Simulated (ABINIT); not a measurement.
# Cu3Pt: single point with PBEsol

Crystal: Cu3Pt.

```
Pt Cu
1.0
     3.71000    0.00000    0.00000
     0.00000    3.71000    0.00000
     0.00000    0.00000    3.71000
Pt Cu
1 3
Direct
  0.00000 0.00000 0.00000
  0.50000 0.50000 0.00000
  0.50000 0.00000 0.50000
  0.00000 0.50000 0.50000
```

```json
{
 "Program": "ABINIT 10.8.3 (patched build)",
 "Task": "single point",
 "Functional": "PBEsol",
 "Potentials or basis": "PseudoDojo NC SR PBEsol v0.4.1 standard",
 "Cutoff": "1252 eV",
 "k mesh": "7 × 7 × 7",
 "Occupations": "fermi-dirac, width 0.05 eV",
 "Spin": "no spin polarisation"
}
```

```json
{"Pressure": "-6.4 GPa", "Band gap on the k mesh": "none (metal or under the smearing width)", "Valence electrons inside the program's atomic spheres": "Pt 14.50; Cu 17.33"}
```

Levels at points of the mesh, in eV from the Fermi level:
```csv
k point,band 33,band 34,band 35,band 36,band 37,band 38,band 39,band 40,band 41,band 42
"(0.00, 0.00, 0.00)",-0.63,-0.63,-0.10,-0.10,-0.10,1.76,1.76,1.76,7.09,8.76
```

Wall time 2.9 min on 1 thread of Intel(R) Xeon(R) 6975P-C (Granite Rapids), on a shared host, peak memory 0.15 GiB.

The run has no spin-orbit coupling, so splittings on Pt are missing.
